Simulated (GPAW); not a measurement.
The system is ZrO2.

```
CELL_PARAMETERS angstrom
0.00000 2.54507 2.54507
2.54507 0.00000 2.54507
2.54507 2.54507 0.00000
ATOMIC_POSITIONS crystal
Zr 0.00000 0.00000 0.00000
O 0.75000 0.75000 0.75000
O 0.25000 0.25000 0.25000
```

Measurements of this composition are mostly on another form, of space group No. 14.

```yaml
Program: GPAW 26.7.0
Task: single point
Functional: PBE
Potentials_or_basis: GPAW PAW data sets (gpaw-data 1.2.1)
Cutoff: 800 eV
Basis: pw
k_mesh: 9 × 9 × 9
Occupations: fermi-dirac, width 0.05 eV
Spin: no spin polarisation
```

On this cell: pressure 1.7 GPa; largest force zero by symmetry; band gap on the k mesh 3.41 eV, indirect (least direct gap 3.89 eV).

The same run follows on a disturbed copy (atoms moved at random, drawn with an rms of 0.05 Å):

```
CELL_PARAMETERS angstrom
0.00000 2.54507 2.54507
2.54507 0.00000 2.54507
2.54507 2.54507 0.00000
ATOMIC_POSITIONS crystal
Zr 0.98815 0.99609 0.01853
O 0.75562 0.75533 0.73416
O 0.25432 0.26090 0.23340
```

Problem. What does the disturbed cell give?

Solution. The energy moves by +9.1 meV/atom; pressure 2.8 GPa; largest force 0.525 eV/Å; band gap on the k mesh 3.48 eV, indirect (least direct gap 3.93 eV).

Forces in eV/Å, atoms in the order of the input:
```
Zr  -0.277 -0.238  0.378
O    0.318  0.153 -0.140
O   -0.041  0.085 -0.237
```

Stress tensor (GPa, compression positive):
```
 2.84  0.06 -0.46
 0.06  2.84 -0.88
-0.46 -0.88  2.81
```

Caveats: an odd mesh through Γ misses points on the zone boundary, where band edges often lie.

Timing: of two timed runs behind this (PBE single point; inputs of 3 atoms), the shorter needed 29 s of wall time and the longer 4.7 min, on one thread of Arm Neoverse V2. The hosts were shared with other jobs.
